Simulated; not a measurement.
# Band structure of ScRu

```yaml
crystal:
  lattice:
    - [3.19853, 0.00000, 0.00000]
    - [0.00000, 3.19853, 0.00000]
    - [0.00000, 0.00000, 3.19853]
  atoms:
    - { symbol: Sc, position: [0.50000, 0.50000, 0.50000] }
    - { symbol: Ru, position: [0.00000, 0.00000, 0.00000] }
```

Atoms are numbered in the order listed.

The cell is the one relaxed in the Materials Project (mp-30867), not relaxed further here; entries there can be hypothetical.

Spin polarisation is left out, and whether a magnetic state lies lower isn't shown here.

Theory: DFT, LDA, all-electron LAPW, scalar-relativistic.

The runs use a Γ-centred 10×10×10 k mesh, Fermi–Dirac smearing of 0.08 eV, basis error target 0.5 meV/atom, no spin polarisation.

Points in fractions of the reciprocal vectors of this cell: Γ (0, 0, 0), X (0, 0.5, 0), M (0.5, 0.5, 0), R (0.5, 0.5, 0.5). The path joins them by straight lines in the order Γ–X–M–Γ–R–X–R–M; legs that retrace an earlier one aren't tabulated. Energies are in eV from the Fermi level.

**Question.** Is there a gap?

**Answer.** none: with an odd electron count and no spin polarisation the bands can't all be full, a metal in this set-up (spin order or a larger cell could open a gap).

**Question.** List the levels between -20 and 2.5 eV at the symmetry points.

**Answer.** 
Γ: -5.79, -3.45 (×2), -0.34 (×3)
X: -3.05, -2.21, -1.84, -0.68 (×2), 0.28, 0.97, 2.27
M: -3.42 (×2), -1.70 (×2), 1.11, 1.96, 2.17 (×2)
R: -2.04 (×3), 0.05 (×3), 1.18 (×2)

The run behind this (2 atoms in its input) needed 20 s of wall time on one thread (processor not recorded). The program was a development build.
